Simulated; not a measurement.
# Ti3Al5: energy landscapes

Aim: for Ti3Al5, disturb the structure and relax it again.

Computed with an electronic-structure code (DFT r2SCAN, scalar-relativistic, plane waves, PAW, unless a step's input says otherwise).

1 further run of the same task is left out (set aside as unsound or not needed).

## (1) The system as given

It takes space group Pmmm (No. 47, orthorhombic). Conventional cell: a = 3.902 Å, b = 4.023 Å, c = 8.071 Å, α = 90.00°, β = 90.00°, γ = 90.00°. Around Ti (site symmetry mm2) lie 10 Al at 2.72 to 2.94 Å and 2 Ti at 2.89 Å. Ti (site symmetry mmm) has 8 Al at 2.80 to 2.81 Å and 4 Ti at 2.89 Å in its first shell of neighbours. Around Al (site symmetry mmm) lie 4 Al at 2.76 Å and 8 Ti at 2.80 to 2.94 Å. Al (site symmetry mmm) has 4 Ti at 2.77 Å and 8 Al at 2.80 to 2.85 Å in its first shell of neighbours. Around Al (site symmetry mmm) lie 4 Ti at 2.72 Å and 8 Al at 2.80 to 2.89 Å. Al (site symmetry mm2) has 6 Al at 2.76 to 2.89 Å and 6 Ti at 2.81 Å in its first shell of neighbours.

Structure file:

```cif
data_structure
_symmetry_space_group_name_H-M 'Pmmm'
_symmetry_Int_Tables_number 47
_cell_length_a 3.9016
_cell_length_b 4.0227
_cell_length_c 8.0706
_cell_angle_alpha 90.000
_cell_angle_beta 90.000
_cell_angle_gamma 90.000
_cell_volume 126.67
loop_
_atom_site_label
_atom_site_type_symbol
_atom_site_symmetry_multiplicity
_atom_site_Wyckoff_symbol
_atom_site_fract_x
_atom_site_fract_y
_atom_site_fract_z
_atom_site_occupancy
Ti1 Ti 2 r 0.00000 0.50000 0.26487 1
Ti2 Ti 1 f 0.50000 0.50000 0.00000 1
Al1 Al 1 a 0.00000 0.00000 0.00000 1
Al2 Al 1 c 0.00000 0.00000 0.50000 1
Al3 Al 1 h 0.50000 0.50000 0.50000 1
Al4 Al 2 s 0.50000 0.00000 0.24233 1
```

It goes back to an entry of the Materials Project, which need not be the stable form.

It is the result of an earlier relaxation at this level (volume 15.83 Å³/atom; gap on the mesh: none (metal)).

## (2) Zero of the scan

Input file input.yaml:

```yaml
crystal:
  lattice:
    - [3.9016290122, 0.0, 0.0]
    - [0.0, 4.0227228113, 0.0]
    - [0.0, 0.0, 8.0705706867]
  atoms:
    - { symbol: Ti, position: [0.0, 0.5, 0.2648736031] }
    - { symbol: Ti, position: [0.0, 0.5, 0.7351263969] }
    - { symbol: Ti, position: [0.5, 0.5, 0.0] }
    - { symbol: Al, position: [0.0, 0.0, 0.0] }
    - { symbol: Al, position: [0.0, 0.0, 0.5] }
    - { symbol: Al, position: [0.5, 0.5, 0.5] }
    - { symbol: Al, position: [0.5, 0.0, 0.2423326362] }
    - { symbol: Al, position: [0.5, 0.0, 0.7576673638] }
basis:
  ecutwfc: 500
kpoints:
  mp_grid: { grid: [10, 8, 4] }
hamiltonian:
  xc: r2scan
scf:
  occupations: { method: gaussian, width: 0.15 }
output:
  forces: true
  stress: true
  eigenvalues: true
```

Run with:

```sh
$ dft run input.yaml --threads 2 --pin off --max-ram 5120MiB --backend cpu --events-out ev --progress --plain --runs-dir out
```

The program printed, cut to the lines that bear on the results:

```text
Warning: RAYON_NUM_THREADS=2 ignored (pool sized by the plan → 2); use --threads N
[...]
Pseudopotentials: kind: paw
Pseudopotential: Ti, paw, valence charge 12, recommended cutoff 500 eV (meta_gga), Ti.paw
Pseudopotential: Al, paw, valence charge 3, recommended cutoff 500 eV (meta_gga), Al.paw
Functional definition: r2SCAN
[...]
Crystal: 8 atoms, lattice volume = 126.669 Å³
Basis set: ecut = 500 eV, 3201 PW (Γ), exchange–correlation on 120×120×240 points (64 copies of the dense FFT grid, shifted against one another)
Bands: 34, of which v1, the nominal top of the filled ones, is band 26 counted from 1 (25 counted from 0)
Symmetry: 8 space group operations
Space group: Pmmm (ITA 47), of the structure as read, at distance tolerance 5.0e-5 Å
k-points: 90 of 320
[...]
SCF iter   1: F=—  HF=-10218.738893 eV  |F-HF|=—  |Δ(HF+E_count)|=         —  Δρ=1.19e-2  dr2=2.40e-1  dr2_τ=6.80e-2  ethr=1.77e-3  ⟨swp⟩=6.4  Hψ=13992  notcnv=0
[...]
SCF iter   8: F=-10218.839358 eV  HF=-10218.839358 eV  |F-HF|=1.50e-8  |Δ(HF+E_count)|=   3.45e-7  Δρ=4.54e-6  dr2=3.29e-8  dr2_τ=1.23e-9  ethr=1.96e-10  ⟨swp⟩=9.4  Hψ=12746  notcnv=0
[...]
SCF converged after 8 iterations
Free energy (F): -10218.839358 eV
[...]
E sigma→0 (E₀):  -10218.814998 eV
Entropy (-TS):   -0.048720 eV (-6.090 meV/atom)
Fermi energy:    10.603921 eV
[...]
--- Forces (eV/Å), atoms counted from 1 ---
  atom   1  Ti    -0.00000000     0.00000000     0.00688553
  atom   2  Ti     0.00000000    -0.00000000    -0.00688553
  atom   3  Ti     0.00000000    -0.00000000     0.00000000
  atom   4  Al    -0.00000000     0.00000000     0.00000000
  atom   5  Al    -0.00000000     0.00000000     0.00000000
  atom   6  Al     0.00000000    -0.00000000     0.00000000
  atom   7  Al    -0.00000000    -0.00000000    -0.00308997
  atom   8  Al     0.00000000     0.00000000     0.00308997
[...]
--- Stress (GPa, compression-positive) ---
       -0.111198      -0.000000       0.000000
       -0.000000      -0.041579       0.000000
        0.000000       0.000000       0.198211
  P = ⅓ Tr σ = 0.0151 GPa (0.151 kbar)
--- Band table (eV; the first three rows and the last of 90) ---
[...]
```

It took 6.8 s on 2 threads of AMD EPYC 9R45 (Zen 5), shared host; peak memory 0.85 GiB.

Reference values: F = -10218.8394 eV; pressure 0.02 GPa; largest force 0.007 eV/Å; gap on the mesh none (metal).

## (3) Breaking the symmetry

Atom 3 moved 0.75 Å. Displacements in the unstrained cell, with the mean shift removed:

```tsv
atom	ux (Å)	uy (Å)	uz (Å)
Ti1	-0.013	-0.027	-0.089
Ti2	-0.013	-0.027	-0.089
Ti3	0.092	0.191	0.621
Al4	-0.013	-0.027	-0.089
Al5	-0.013	-0.027	-0.089
Al6	-0.013	-0.027	-0.089
Al7	-0.013	-0.027	-0.089
Al8	-0.013	-0.027	-0.089
```

## (4) Single point of the disturbed structure

Input file input.yaml:

```yaml
crystal:
  lattice:
    - [3.9016290122, 0.0, 0.0]
    - [0.0, 4.0227228113, 0.0]
    - [0.0, 0.0, 8.0705706867]
  atoms:
    - { symbol: Ti, position: [-0.0033556784, 0.4932193772, 0.2538789029] }
    - { symbol: Ti, position: [-0.0033556784, 0.4932193772, 0.7241316967] }
    - { symbol: Ti, position: [0.5234897489, 0.5474643598, 0.0769629014] }
    - { symbol: Al, position: [-0.0033556784, -0.0067806228, -0.0109947002] }
    - { symbol: Al, position: [-0.0033556784, -0.0067806228, 0.4890052998] }
    - { symbol: Al, position: [0.4966443216, 0.4932193772, 0.4890052998] }
    - { symbol: Al, position: [0.4966443216, -0.0067806228, 0.231337936] }
    - { symbol: Al, position: [0.4966443216, -0.0067806228, 0.7466726636] }
basis:
  ecutwfc: 500
kpoints:
  mp_grid: { grid: [10, 8, 4] }
hamiltonian:
  xc: r2scan
scf:
  occupations: { method: gaussian, width: 0.15 }
output:
  forces: true
  stress: true
  eigenvalues: true
```

Run with:

```sh
$ dft run input.yaml --threads 2 --pin off --max-ram 5120MiB --backend cpu --events-out ev --progress --plain --runs-dir out
```

The program printed, cut to the lines that bear on the results:

```text
Warning: RAYON_NUM_THREADS=2 ignored (pool sized by the plan → 2); use --threads N
[...]
Pseudopotentials: kind: paw
Pseudopotential: Ti, paw, valence charge 12, recommended cutoff 500 eV (meta_gga), Ti.paw
Pseudopotential: Al, paw, valence charge 3, recommended cutoff 500 eV (meta_gga), Al.paw
Functional definition: r2SCAN
[...]
Crystal: 8 atoms, lattice volume = 126.669 Å³
Basis set: ecut = 500 eV, 3201 PW (Γ), exchange–correlation on 120×120×240 points (64 copies of the dense FFT grid, shifted against one another)
Bands: 34, of which v1, the nominal top of the filled ones, is band 26 counted from 1 (25 counted from 0)
Symmetry: 1 space group operations
Space group: P1 (ITA 1), of the structure as read, at distance tolerance 5.0e-5 Å
k-points: 164 of 320 (time reversal used)
[...]
SCF converged after 10 iterations
Free energy (F): -10215.690635 eV
[...]
E sigma→0 (E₀):  -10215.648902 eV
Entropy (-TS):   -0.083466 eV (-10.433 meV/atom)
Fermi energy:    10.585021 eV
[...]
--- Forces (eV/Å), atoms counted from 1 ---
  atom   1  Ti     0.63409557     0.36580579     2.36964987
  atom   2  Ti     0.09030569     0.22064644     0.64662047
  atom   3  Ti    -0.92179028    -4.22949442    -7.15376182
  atom   4  Al     0.37962132     0.65945096     0.18777123
  atom   5  Al    -0.00456773     0.02162124     0.49975590
  atom   6  Al    -0.03040897    -0.05937469    -0.22274775
  atom   7  Al    -0.18432029     3.01614820     3.28682250
  atom   8  Al     0.03702830     0.00514981     0.38591723
[...]
--- Stress (GPa, compression-positive) ---
        8.038015       0.060756      -0.040401
        0.060756       9.065711       4.593147
       -0.040402       4.593148       4.319306
  P = ⅓ Tr σ = 7.1410 GPa (71.410 kbar)
--- Band table (eV; the first three rows and the last of 164) ---
[...]
```

It took 21 s on 2 threads of AMD EPYC 9R45 (Zen 5), shared host; peak memory 1.1 GiB.

## (5) Relaxation of the disturbed structure

input.yaml, as its differences from that of step 4:

```diff
@@ -26 +26,5 @@
   eigenvalues: true
+relax:
+  adjacent_minimum: "off"
+  f_tol: 0.01
+  max_steps: 80
```

Run with:

```sh
$ dft run input.yaml --threads 2 --pin off --max-ram 5120MiB --backend cpu --events-out ev --progress --plain --runs-dir out
```

The program printed, cut to the lines that bear on the results:

```text
Warning: output.stress: scf.convergence.dr2_threshold = 1e-7 eV (the SCF's general default) is looser than the 8e-10 eV advised for a printed stress (1e-10 eV for each atom of the cell: 8). What an SCF threshold leaves in a stress goes as its square root, and in the free energy as the [...]
Warning: RAYON_NUM_THREADS=2 ignored (pool sized by the plan → 2); use --threads N
[...]
Pseudopotentials: kind: paw
Pseudopotential: Ti, paw, valence charge 12, recommended cutoff 500 eV (meta_gga), Ti.paw
Pseudopotential: Al, paw, valence charge 3, recommended cutoff 500 eV (meta_gga), Al.paw
Functional definition: r2SCAN
[...]
Crystal: 8 atoms, lattice volume = 126.669 Å³
Basis set: ecut = 500 eV, 3201 PW (Γ), exchange–correlation on 120×120×240 points (64 copies of the dense FFT grid, shifted against one another)
Bands: 34, of which v1, the nominal top of the filled ones, is band 26 counted from 1 (25 counted from 0)
Symmetry: 1 space group operations
Space group: P1 (ITA 1), of the structure as read, at distance tolerance 5.0e-5 Å
[...]
--- Stress (GPa, compression-positive) ---
       -0.111945      -0.000001       0.000104
       -0.000001      -0.039863       0.000639
        0.000104       0.000639       0.207590
  P = ⅓ Tr σ = 0.0186 GPa (0.186 kbar)
--- Band table (eV; the first three rows and the last of 164) ---
[...]
--- Relaxed structure (6 steps of the walk, 6 accepted, 0 SCFs on fresh bases) ---
  F+E_penalty+E_count = -10218.83935855 eV   max|allowed force component| = 5.969e-3 eV/Å
  atoms:
    - { symbol: Ti, position: [-7.546182023161999e-7, 0.49996845387601846, 0.264984880595948] }
    - { symbol: Ti, position: [-2.1195727014218398e-5, 0.5000173066078462, 0.7350210256688623] }
    - { symbol: Ti, position: [0.5000437436582262, 0.5001051889286386, 6.748637406751887e-5] }
    - { symbol: Al, position: [3.5726197308756766e-5, 8.094045987336299e-5, -2.5809102120682214e-5] }
    - { symbol: Al, position: [-5.658644358149588e-5, -4.1414907755533665e-5, 0.49998460754159113] }
    - { symbol: Al, position: [0.49997177882934973, 0.49992824518998946, 0.4999805461490528] }
    - { symbol: Al, position: [0.5000296784040905, -0.00010160545507834087, 0.24226260778680295] }
    - { symbol: Al, position: [0.4999976097998229, 4.288550046807656e-5, 0.757724654985796] }
```

It took 2.2 min on 2 threads of AMD EPYC 9R45 (Zen 5), shared host; peak memory 1.1 GiB.

Relaxation path:

| step | E - E(step 1) (eV/cell) | largest force component (eV/Å) |
| --- | --- | --- |
| 1 | 0.0000 | 7.1540 |
| 2 | -1.6853 | 5.4178 |
| 3 | -2.6833 | 2.8082 |
| 4 | -3.1161 | 0.7379 |
| 5 | -3.1487 | 0.0063 |
| 6 | -3.1487 | 0.0060 |

Step 1 is the start.

## (6) The disturbance

Atom 5 moved 0.15 Å. Displacements in the unstrained cell, with the mean shift removed:

```tsv
atom	ux (Å)	uy (Å)	uz (Å)
Ti1	-0.011	-0.015	0.003
Ti2	-0.011	-0.015	0.003
Ti3	-0.011	-0.015	0.003
Al4	-0.011	-0.015	0.003
Al5	0.077	0.104	-0.024
Al6	-0.011	-0.015	0.003
Al7	-0.011	-0.015	0.003
Al8	-0.011	-0.015	0.003
```

## (7) Single point of the disturbed structure

Input file input.yaml:

```yaml
crystal:
  lattice:
    - [3.9016290122, 0.0, 0.0]
    - [0.0, 4.0227228113, 0.0]
    - [0.0, 0.0, 8.0705706867]
  atoms:
    - { symbol: Ti, position: [-0.0028225597, 0.4963224283, 0.2652924659] }
    - { symbol: Ti, position: [-0.0028225597, 0.4963224283, 0.7355452597] }
    - { symbol: Ti, position: [0.4971774403, 0.4963224283, 0.0004188628] }
    - { symbol: Al, position: [-0.0028225597, -0.0036775717, 0.0004188628] }
    - { symbol: Al, position: [0.019757918, 0.0257430017, 0.4970679606] }
    - { symbol: Al, position: [0.4971774403, 0.4963224283, 0.5004188628] }
    - { symbol: Al, position: [0.4971774403, -0.0036775717, 0.242751499] }
    - { symbol: Al, position: [0.4971774403, -0.0036775717, 0.7580862266] }
basis:
  ecutwfc: 500
kpoints:
  mp_grid: { grid: [10, 8, 4] }
hamiltonian:
  xc: r2scan
scf:
  occupations: { method: gaussian, width: 0.15 }
output:
  forces: true
  stress: true
  eigenvalues: true
```

Run with:

```sh
$ dft run input.yaml --threads 2 --pin off --max-ram 5120MiB --backend cpu --events-out ev --progress --plain --runs-dir out
```

The program printed, cut to the lines that bear on the results:

```text
Warning: RAYON_NUM_THREADS=2 ignored (pool sized by the plan → 2); use --threads N
[...]
Pseudopotentials: kind: paw
Pseudopotential: Ti, paw, valence charge 12, recommended cutoff 500 eV (meta_gga), Ti.paw
Pseudopotential: Al, paw, valence charge 3, recommended cutoff 500 eV (meta_gga), Al.paw
Functional definition: r2SCAN
[...]
Crystal: 8 atoms, lattice volume = 126.669 Å³
Basis set: ecut = 500 eV, 3201 PW (Γ), exchange–correlation on 120×120×240 points (64 copies of the dense FFT grid, shifted against one another)
Bands: 34, of which v1, the nominal top of the filled ones, is band 26 counted from 1 (25 counted from 0)
Symmetry: 1 space group operations
Space group: P1 (ITA 1), of the structure as read, at distance tolerance 5.0e-5 Å
k-points: 164 of 320 (time reversal used)
[...]
SCF converged after 9 iterations
Free energy (F): -10218.745431 eV
[...]
E sigma→0 (E₀):  -10218.720771 eV
Entropy (-TS):   -0.049320 eV (-6.165 meV/atom)
Fermi energy:    10.603531 eV
[...]
--- Forces (eV/Å), atoms counted from 1 ---
  atom   1  Ti     0.08168700     0.33375223    -0.11316862
  atom   2  Ti     0.07921918     0.29039471    -0.01338808
  atom   3  Ti    -0.02334050    -0.03420911    -0.02373701
  atom   4  Al     0.00392680     0.03111254    -0.01283915
  atom   5  Al    -0.60464124    -1.09459912     0.24073998
  atom   6  Al     0.28677778     0.39585375    -0.00767249
  atom   7  Al     0.09833586     0.03834902    -0.05084555
  atom   8  Al     0.07803595     0.03939091    -0.01908447
[...]
--- Stress (GPa, compression-positive) ---
        0.124627       0.195241      -0.036303
        0.195240       0.276675      -0.064194
       -0.036303      -0.064194       0.480174
  P = ⅓ Tr σ = 0.2938 GPa (2.938 kbar)
--- Band table (eV; the first three rows and the last of 164) ---
[...]
```

Run time: 22 s. Hardware: 2 threads of AMD EPYC 9R45 (Zen 5), shared host; peak memory 1.1 GiB.

## (8) Relaxing from there

input.yaml, as its differences from that of step 7:

```diff
@@ -26 +26,6 @@
   eigenvalues: true
+relax:
+  adjacent_minimum: "off"
+  f_tol: 0.01
+  max_steps: 80
+  cell: { stress_tol: 0.1 }
```

Run with:

```sh
$ dft run input.yaml --threads 2 --pin off --max-ram 5120MiB --backend cpu --events-out ev --progress --plain --runs-dir out
```

The program printed, cut to the lines that bear on the results:

```text
Warning: RAYON_NUM_THREADS=2 ignored (pool sized by the plan → 2); use --threads N
[...]
Pseudopotentials: kind: paw
Pseudopotential: Ti, paw, valence charge 12, recommended cutoff 500 eV (meta_gga), Ti.paw
Pseudopotential: Al, paw, valence charge 3, recommended cutoff 500 eV (meta_gga), Al.paw
Functional definition: r2SCAN
[...]
Crystal: 8 atoms, lattice volume = 126.669 Å³
Basis set: ecut = 500 eV, 3201 PW (Γ), exchange–correlation on 120×120×240 points (64 copies of the dense FFT grid, shifted against one another)
Bands: 34, of which v1, the nominal top of the filled ones, is band 26 counted from 1 (25 counted from 0)
Symmetry: 1 space group operations
Space group: P1 (ITA 1), of the structure as read, at distance tolerance 5.0e-5 Å
k-points: 164 of 320 (time reversal used)
[...]
  cell:  # Å, volume = 126.6807 Å³
    - [3.897614911761383, -6.497308004424325e-5, -3.66475600836656e-6]
    - [-6.698963186841308e-5, 4.022121335859385, 0.00013939140802166026]
    - [-7.5805957774425986e-6, 0.0002796534248885771, 8.080834530530305]
  atoms:
    - { symbol: Ti, position: [5.361510799591945e-6, 0.5000340347049994, 0.26507156705963203] }
    - { symbol: Ti, position: [7.05424235465992e-6, 0.5000023674367648, 0.734932272922216] }
    - { symbol: Ti, position: [0.4999939553673743, 0.4999664669706102, -8.376721842512693e-8] }
    - { symbol: Al, position: [-1.0369829149540963e-5, -3.1558197389245586e-5, -8.11417870503719e-6] }
    - { symbol: Al, position: [4.998807554855136e-6, 9.541832650322012e-6, 0.4999999930063268] }
    - { symbol: Al, position: [0.5000041427733527, 0.5000082942487423, 0.5000009027164528] }
    - { symbol: Al, position: [0.4999975335401765, 8.134998236772506e-6, 0.2422509492715154] }
    - { symbol: Al, position: [0.4999973236875368, 2.717805385343616e-6, 0.7577525131697799] }
```

Run time: 100 s. Hardware: 2 threads of AMD EPYC 9R45 (Zen 5), shared host; peak memory 1.1 GiB.

The steps of the relaxation:

```csv
step,E - E(step 1) (eV/cell),largest force component (eV/Å),pressure (GPa),volume (Å³)
1,0.0000,1.0946,0.29,126.67
2,-0.0797,0.3151,0.77,125.89
3,-0.0940,0.0183,-0.09,126.77
4,-0.0941,0.0055,0.01,126.68
5,-0.0941,0.0056,0.01,126.68
```

Step 1 is the start. Step 5 repeats the geometry before it on a plane-wave basis chosen anew for that cell, so its energy need not be comparable with the rows above.

|  | before | after | change |
| --- | --- | --- | --- |
| a (Å) | 3.902 | 3.898 | -0.1 % |
| b (Å) | 4.023 | 4.022 | 0.0 % |
| c (Å) | 8.071 | 8.081 | +0.1 % |
| volume (Å³/atom) | 15.83 | 15.84 | 0.0 % |
| shortest distance (Å) | 2.656 | 2.721 | +2.4 % |
| space group (0.01 Å) | P1 | Pmmm | changed |

## (9) Results

| quantity | value |
| --- | --- |
| cost of the disturbance (test of stability by relaxation, step 3) | 393.6 meV/atom |
| end of the relaxation, from the reference (test of stability by relaxation, step 3) | -0.0 meV/atom |
| final space group (test of stability by relaxation, step 3) | Pmmm (tolerance 0.05 Å; reference Pmmm) |
| cost of the disturbance (symmetry broken, then relaxed, step 6) | 11.7 meV/atom |
| end of the relaxation, from the reference (symmetry broken, then relaxed, step 6) | -0.0 meV/atom |
| final space group (symmetry broken, then relaxed, step 6) | Pmmm (tolerance 0.05 Å; reference Pmmm) |
| volume change (symmetry broken, then relaxed, step 6) | +0.01 % |

In words: Test of stability by relaxation, step 3: it comes back to the reference (within 1.5 meV/atom), so the structure resists this disturbance. Symmetry broken, then relaxed, step 6: the relaxation returns to the undisturbed structure, within 1.5 meV/atom: a sign of a true local minimum against this disturbance.
